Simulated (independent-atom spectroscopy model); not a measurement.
Microprobe k-ratios of Mn₃P

Material: Mn₃P, density 6.701 g/cm³ (from a cell in the Crystallography Open Database). k-ratios are calculated against notional pure-element standards by Monte Carlo with 8000 tracks; absorption is included, secondary fluorescence is not, and H to Be give no line.

Beam 10 keV at normal incidence, take-off angle 52.5°.

| line | mass share (%) | k-ratio | k / mass fraction | escaping fraction | mean depth (nm) |
| --- | --- | --- | --- | --- | --- |
| Mn Kα | 84.2 | 0.821 | 0.98 | 0.99 | 76 |
| P Kα | 15.8 | 0.158 | 1.00 | 0.88 | 130 |

Run: 0.42 s of CPU time on 1 thread of Intel(R) Xeon(R) Processor @ 2.60GHz (shared host), peak memory 0.87 GiB. The time includes the standards where they had not yet been cached.
